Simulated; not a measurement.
The system is PbO (Litharge).

```xyz
4
Lattice="3.9900 0.0000 0.0000 0.0000 3.9900 0.0000 0.0000 0.0000 5.0100" Properties=species:S:1:pos:R:3 pbc="T T T"
Pb    1.9950    0.0000    3.8076
Pb    0.0000    1.9950    1.2024
O     1.9950    1.9950    0.0000
O     0.0000    0.0000    0.0000
```

```yaml
Program: an electronic-structure code
Task: relaxation of cell and atoms
Functional: RPBE
Dispersion: D4
Potentials_or_basis: built-in PAW
Cutoff: "420 eV (not typed: the program's choice for these potentials)"
k_mesh: 7 × 7 × 6
Occupations: fermi-dirac, width 0.05 eV
Spin: no spin polarisation
```

At the start: volume 19.94 Å³/atom.

Task: Where does the relaxation end?

Result: It ends after 9 steps and the volume is 20.29 Å³/atom (+1.8 %); space group P4/nmm (No. 129, to 0.05 Å).

The path:
```
step  energy change (eV)  largest force (eV/Å)  volume (Å³)
   1              0.0000                0.1980        79.76
   2             -0.0111                0.0435        83.09
   3             -0.0156                0.0887        81.71
   4             -0.0167                0.0148        81.50
   5             -0.0173                0.0054        81.28
   6             -0.0174                0.0024        81.20
   7             -0.0207                0.0030        81.20
   8             -0.0209                0.0003        81.18
   9             -0.0209                0.0002        81.18
```

Final structure:
```cif
data_structure
_symmetry_space_group_name_H-M 'P 1'
_symmetry_Int_Tables_number 1
_cell_length_a 4.0652
_cell_length_b 4.0652
_cell_length_c 4.9121
_cell_angle_alpha 90.000
_cell_angle_beta 90.000
_cell_angle_gamma 90.000
_cell_volume 81.18
loop_
_atom_site_label
_atom_site_type_symbol
_atom_site_fract_x
_atom_site_fract_y
_atom_site_fract_z
_atom_site_occupancy
Pb1 Pb 0.50000 0.00000 0.75838 1
Pb2 Pb 0.00000 0.50000 0.24162 1
O1 O 0.50000 0.50000 0.00000 1
O2 O 0.00000 0.00000 0.00000 1
```

Caveat: the plane-wave basis is chosen anew once the cell has moved, so the energies of steps on either side of that aren't comparable; the PAW data sets come from PBE, with cores solved anew for the run's functional, which leaves a small shift of forces and pressure.

Run time: the RPBE+D4 cell relaxation behind this (4 atoms in its input) took 63 s of wall time on 2 threads of Intel Xeon at 2.5 GHz (Skylake/Cascade Lake), with a peak memory of 0.43 GiB. Command: `dft run input.yaml --threads 2 --pin off --max-ram 5632MiB --backend cpu --events-out ev --progress --plain --runs-dir out`. The host was shared, and the program was a development build.
